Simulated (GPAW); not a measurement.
# Sn2Ir (Fm-3m) in GPAW: further runs, part 2 of 2

GPAW 26.7.0.

## (3) Optical spectrum, PBE

This run uses another cell than the first one, of 22.49 Å³/atom, 1.019 times its volume.

run.py reads:

```python
from ase import Atoms
from ase.dft.bandgap import bandgap
from ase.io import write
from gpaw import GPAW, PW
from gpaw.response.df import DielectricFunction

atoms = Atoms(['Ir', 'Sn', 'Sn'],
              cell=[[0.0, 3.2311530343, 3.2311530343],
                    [3.2311530343, 0.0, 3.2311530343],
                    [3.2311530343, 3.2311530343, 0.0]],
              scaled_positions=[[0.0, 0.0, 0.0],
                                [0.75, 0.75, 0.75],
                                [0.25, 0.25, 0.25]],
              pbc=True)

calc = GPAW(mode=PW(400),
            xc='PBE',
            kpts={'size': (6, 6, 6), 'gamma': True},
            occupations={'name': 'fermi-dirac', 'width': 0.05},
            nbands=36,
            convergence={'density': 1e-06},
            maxiter=150,
            txt='gpaw.txt')
atoms.calc = calc
energy = atoms.get_potential_energy()
calc.write('gs.gpw')
write('result.traj', atoms)
print(f'Energy: {energy:.6f} eV')
print('Fermi level:', round(calc.get_fermi_level(), 4), 'eV')
print(f'Gap: {bandgap(calc)[0]:.4f} eV, direct: {bandgap(calc, direct=True)[0]:.4f} eV')

dense = calc.fixed_density(kpts={'size': (14, 14, 14), 'gamma': True},
                           nbands=58, convergence={'bands': 52, 'eigenstates': 1e-7},
                           update_fermi_level=True, txt='dense.txt')
dense.write('dense.gpw', mode='all')

df = DielectricFunction('dense.gpw', frequencies={'type': 'nonlinear', 'domega0': 0.05, 'omega2': 10},
                        eta=0.1, ecut=50, nbands=52, rate='eta', txt='df.txt')
for direction in ['x']:
    df.get_dielectric_function(xc='RPA', direction=direction, filename=f'df_{direction}.csv')
```

Potentials or basis: GPAW PAW data sets (gpaw-data 1.2.1), pw.

The run is started by

```console
$ OMP_NUM_THREADS=1 python run.py
```

gpaw.txt:

```text
__  _  _
 | _ |_)|_||  |
 |__||  | ||/\| - 26.7.0

Input parameters:
  mode=PW(ecut=400.0),
  convergence={'density': 1e-06},
  kpts=MonkhorstPack(size=(6, 6, 6), gamma=True),
  maxiter=150,
  nbands=36,
  occupations=Occupations(name='fermi-dirac', width=0.05),
  xc=XC(name='PBE')

Diagonalizing LCAO Hamiltonian
Converting LCAO to pw mode

                      Sn

            Sn

       Ir

Atoms  # Å, Bohr magnetons
|   | symbol |        x |        y |        z |    initial magnetic moments |
|---|--------|----------|----------|----------|-----------------------------|
| 0 |     Ir | 0.000000 | 0.000000 | 0.000000 | ( 0.0000,  0.0000,  0.0000) |
| 1 |     Sn | 4.846730 | 4.846730 | 4.846730 | ( 0.0000,  0.0000,  0.0000) |
| 2 |     Sn | 1.615577 | 1.615577 | 1.615577 | ( 0.0000,  0.0000,  0.0000) |

Unit cell  # Å
| periodic |        x |        y |        z |  lengths |    angles |
|----------|----------|----------|----------|----------|-----------|
|      yes | 0.000000 | 3.231153 | 3.231153 | 4.569540 | 60.000000 |
|      yes | 3.231153 | 0.000000 | 3.231153 | 4.569540 | 60.000000 |
|      yes | 3.231153 | 3.231153 | 0.000000 | 4.569540 | 60.000000 |

Number of symmetries: 48
Symmetry operations  # r_c * U_cc + t_c -> r_c
|    | kind |            matrix            |
|----|------|------------------------------|
|  0 |  σ   |  1, 0, 0,  1, 0,-1,  1,-1, 0 |
|  1 |  C2  |  1, 0, 0,  1,-1, 0,  1, 0,-1 |
|  2 |  E   |  1, 0, 0,  0, 1, 0,  0, 0, 1 |
|  3 |  σ   |  1, 0, 0,  0, 0, 1,  0, 1, 0 |
|  4 |  C4  |  1, 0,-1,  1, 0, 0,  1,-1, 0 |
|  5 |  S6  |  1, 0,-1,  1,-1, 0,  1, 0, 0 |
|  6 |  σ   |  1, 0,-1,  0, 1,-1,  0, 0,-1 |
|  7 |  C3  |  1, 0,-1,  0, 0,-1,  0, 1,-1 |
|  8 |  S6  |  1,-1, 0,  1, 0, 0,  1, 0,-1 |
|  9 |  C4  |  1,-1, 0,  1, 0,-1,  1, 0, 0 |
| 10 |  C3  |  1,-1, 0,  0,-1, 1,  0,-1, 0 |
| 11 |  σ   |  1,-1, 0,  0,-1, 0,  0,-1, 1 |
| 12 |  σ   |  0, 1, 0,  1, 0, 0,  0, 0, 1 |
| 13 |  C4  |  0, 1, 0,  0, 1,-1, -1, 1, 0 |
| 14 |  C3  |  0, 1, 0,  0, 0, 1,  1, 0, 0 |
| 15 |  S6  |  0, 1, 0, -1, 1, 0,  0, 1,-1 |
| 16 |  C2  |  0, 1,-1,  1, 0,-1,  0, 0,-1 |
| 17 |  σ   |  0, 1,-1,  0, 1, 0, -1, 1, 0 |
| 18 |  S4  |  0, 1,-1,  0, 0,-1,  1, 0,-1 |
| 19 |  C4  |  0, 1,-1, -1, 1, 0,  0, 1, 0 |
| 20 |  C3  |  0, 0, 1,  1, 0, 0,  0, 1, 0 |
| 21 |  σ   |  0, 0, 1,  0, 1, 0,  1, 0, 0 |
| 22 |  S6  |  0, 0, 1,  0,-1, 1, -1, 0, 1 |
| 23 |  C4  |  0, 0, 1, -1, 0, 1,  0,-1, 1 |
| 24 |  S4  |  0, 0,-1,  1, 0,-1,  0, 1,-1 |
| 25 |  C3  |  0, 0,-1,  0, 1,-1,  1, 0,-1 |
| 26 |  C2  |  0, 0,-1,  0,-1, 0, -1, 0, 0 |
| 27 |  S6  |  0, 0,-1, -1, 0, 0,  0,-1, 0 |
| 28 |  S4  |  0,-1, 1,  1,-1, 0,  0,-1, 0 |
| 29 |  C4  |  0,-1, 1,  0, 0, 1, -1, 0, 1 |
| 30 |  C2  |  0,-1, 1,  0,-1, 0,  1,-1, 0 |
| 31 |  σ   |  0,-1, 1, -1, 0, 1,  0, 0, 1 |
| 32 |  C3  |  0,-1, 0,  1,-1, 0,  0,-1, 1 |
| 33 |  S6  |  0,-1, 0,  0, 0,-1, -1, 0, 0 |
| 34 |  S4  |  0,-1, 0,  0,-1, 1,  1,-1, 0 |
| 35 |  C2  |  0,-1, 0, -1, 0, 0,  0, 0,-1 |
| 36 |  C2  | -1, 1, 0,  0, 1, 0,  0, 1,-1 |
| 37 |  S6  | -1, 1, 0,  0, 1,-1,  0, 1, 0 |
| 38 |  S4  | -1, 1, 0, -1, 0, 1, -1, 0, 0 |
| 39 |  C3  | -1, 1, 0, -1, 0, 0, -1, 0, 1 |
| 40 |  S6  | -1, 0, 1,  0, 0, 1,  0,-1, 1 |
| 41 |  C2  | -1, 0, 1,  0,-1, 1,  0, 0, 1 |
| 42 |  C3  | -1, 0, 1, -1, 1, 0, -1, 0, 0 |
| 43 |  S4  | -1, 0, 1, -1, 0, 0, -1, 1, 0 |
| 44 |  C2  | -1, 0, 0,  0, 0,-1,  0,-1, 0 |
| 45 |  i   | -1, 0, 0,  0,-1, 0,  0, 0,-1 |
| 46 |  σ   | -1, 0, 0, -1, 1, 0, -1, 0, 1 |
| 47 |  C2  | -1, 0, 0, -1, 0, 1, -1, 1, 0 |

BZ-sampling:
  Number of BZ points: 216
  Number of IBZ points: 16

  Monkhorst-Pack size: [6, 6, 6]
  Monkhorst-Pack shift: [0.08333333333333333, 0.08333333333333333, 0.08333333333333333]

K-points  # in reciprocal-cell coordinates
|     |                                coordinates |     weight |
|-----|--------------------------------------------|------------|
|   0 | (  0.00000000,   0.00000000,   0.00000000) | 0.00462963 |
|   1 | (  0.16666667,   0.16666667,   0.00000000) | 0.02777778 |
|   2 | (  0.16666667,   0.16666667,   0.16666667) | 0.03703704 |
|   3 | (  0.33333333,   0.16666667,   0.16666667) | 0.05555556 |
|   4 | (  0.33333333,   0.33333333,  -0.33333333) | 0.05555556 |
|   5 | (  0.33333333,   0.33333333,   0.00000000) | 0.02777778 |
|   6 | (  0.33333333,   0.33333333,   0.16666667) | 0.11111111 |
|   7 | (  0.33333333,   0.33333333,   0.33333333) | 0.03703704 |
|   8 | (  0.50000000,   0.33333333,  -0.33333333) | 0.11111111 |
|   9 | (  0.50000000,   0.33333333,  -0.16666667) | 0.05555556 |
| ... |                                            |            |
|  15 | (  0.50000000,   0.50000000,   0.50000000) | 0.01851852 |

Plane wave coefficients: 1243
Cutoff: 400.0 eV

Spin-components: 1 (collinear spins)
Bands:           36
Projectors:      18
Spin-degeneracy: 2
Datatype:        complex128

Parallelization:
  kpt:    1
  domain: 1
  band:   1

Density:
  Valence electrons: 43.0
  Components: 1
  Grid points: [24 24 24]
  Charge: 0.0  # |e|

Potential:
  Grid points: [24 24 24]

species:
  Ir:
    name:    Iridium
    Z:       77.0
    valence: 15
    core:    62
    charge:  0.0  # [|e|]
    compensation charges:
      type: gauss
      rc: 0.40  # [Å]
      lmax: 2
    cutoffs:
      filter: 2.40  # [Å]
      core: 2.36  # [Å]
    projectors
    | kind |    occ | energy [eV] | rcut [Å] |
    |------|--------|-------------|----------|
    |   6s |  2.000 |      -6.307 |    1.296 |
    |   5p |  6.000 |     -54.741 |    1.328 |
    |   6p |  0.000 |      -1.224 |    1.328 |
    |   5d |  7.000 |      -7.169 |    1.286 |
    |    s |        |      20.905 |    1.296 |
    |    d |        |      20.043 |    1.286 |

    Using partial waves for Ir as LCAO basis

  Sn:
    name:    Tin
    Z:       50.0
    valence: 14
    core:    36
    charge:  0.0  # [|e|]
    compensation charges:
      type: gauss
      rc: 0.38  # [Å]
      lmax: 2
    cutoffs:
      filter: 2.23  # [Å]
      core: 2.35  # [Å]
    projectors
    | kind |    occ | energy [eV] | rcut [Å] |
    |------|--------|-------------|----------|
    |   5s |  2.000 |     -10.538 |    1.201 |
    |   5p |  2.000 |      -3.696 |    1.270 |
    |   4d | 10.000 |     -25.845 |    1.185 |
    |    s |        |      16.674 |    1.201 |
    |    p |        |      23.515 |    1.270 |
    |    d |        |       1.367 |    1.185 |

    Using partial waves for Sn as LCAO basis

Reference energy: -820506.235950  # eV

eigensolver:
  PPCG
  Converge bands: occupied
  niter=2

density mixing:
  MSR1-Mixer
  Pratt-step length: 0.05
  Maximum mixing coefficient: 0.75
  Old densities: 10
  SVD Regularization: 0.005
  Good broyden scale: 1.0
  Trust region scale: 1.0
  Backstep threshold: 4.0
  History deletion threshold: 6.0
  Fourier metric: weight=20.0, sigma=0.015

occupation numbers:
  Fermi-Dirac:
    width: 0.0500  # eV

poisson solver:
  ecut: 3200.0  # eV

xc functional:
  name: PBE with 2 nearest neighbor stencil

convergence criteria:
- Maximum integral of absolute [dens]ity change: 1e-06 electrons / valence electron
- Maximum [total energy] change in last 3 cyles: 0.0005 eV / valence electron
- Maximum integral of absolute [eigenst]ate change: 4e-08 eV^2 / valence electron
maximum number of iterations: 150

SCF iterations
|iter     | |      energy | eigst |  dens |
|---------|-|-------------|-------|-------|
|iter:   1| |  -18.777290 | +0.11 |       |
|iter:   2| |  -18.559015 | -1.80 | -1.26 |
|iter:   3| |  -18.073181 | -2.07 | -1.33 |
|iter:   4| |  -18.038705 | -3.20 | -1.65 |
|iter:   5| |  -18.038628 | -3.12 | -1.90 |
|iter:   6| |  -18.040102c| -4.23 | -2.52 |
|iter:   7| |  -18.040398c| -4.76 | -2.94 |
|iter:   8| |  -18.040401c| -6.32 | -3.81 |
|iter:   9| |  -18.040402c| -7.62c| -4.48 |
|iter:  10| |  -18.040401c| -7.74c| -4.97 |
|iter:  11| |  -18.040401c| -8.36c| -6.17c|

Converged in 11 steps
Energy contributions relative to reference atoms: (reference = -820506.235950)

Energy contributions:
  Kinetic:          17.510845
  Coulomb:         -15.086082
  Zero:             -0.110660
  External:          0.000000
  Xc:              -20.345525
  Entropy:          -0.017957
  Spinorbit:         0.000000
  ----------------------------
  Free energy:     -18.049380
  Extrapolated:    -18.040401

dipole moment: (-23.246365, -23.246365, -23.246365)  # |e|*Ang

Fermi level: 8.526
Eigenvalues  # (at kpt = [0.000, 0.000, 0.000])
| band index |      eig [eV] | occ [0-2] |
|------------|---------------|-----------|
|          0 |       -39.899 |     2.000 |
|        ... |               |           |
|         12 |       -12.584 |     2.000 |
|         13 |        -2.555 |     2.000 |
|         14 |         4.439 |     2.000 |
|         15 |         4.439 |     2.000 |
|         16 |         4.439 |     2.000 |
|         17 |         6.066 |     2.000 |
[... 8 lines left out ...]
|         26 |        13.083 |     0.000 |
|         27 |        13.083 |     0.000 |
|        ... |               |           |
|         35 |        25.408 |     0.000 |

No gap
No difference between direct/indirect transitions
# Writing to gs.gpw (mode='')
```

Results:

| Property | Result |
| --- | --- |
| Free energy | -18.0494 eV |
| Band gap on the k mesh | none (metal or under the smearing width) |

Dielectric function (mean over the directions given):
```
energy (eV)  real part  imaginary part
       0.41    -113.84           98.22
       1.26      -5.20           27.12
       2.30      -0.56           13.17
       3.30      -0.94            9.36
       4.30       2.74            9.71
       5.31      -6.00           11.68
       6.31      -4.13            5.71
       7.12      -3.87            4.16
       8.16      -2.87            2.25
       9.18      -2.14            1.72
      10.16      -1.47            1.34
      11.20      -1.06            0.99
      12.19      -0.69            0.94
      13.00      -0.53            0.77
      14.10      -0.43            0.66
      15.13      -0.20            0.49
      16.21      -0.07            0.42
      17.36       0.11            0.31
      18.58       0.24            0.23
      19.87       0.38            0.21
```

Caveat: the intraband term hangs on this k mesh; the long-wavelength limit can be off by several per cent where d states take part; independent-particle spectra lack excitons. Spin-orbit coupling is left out, which matters for the levels of Ir.
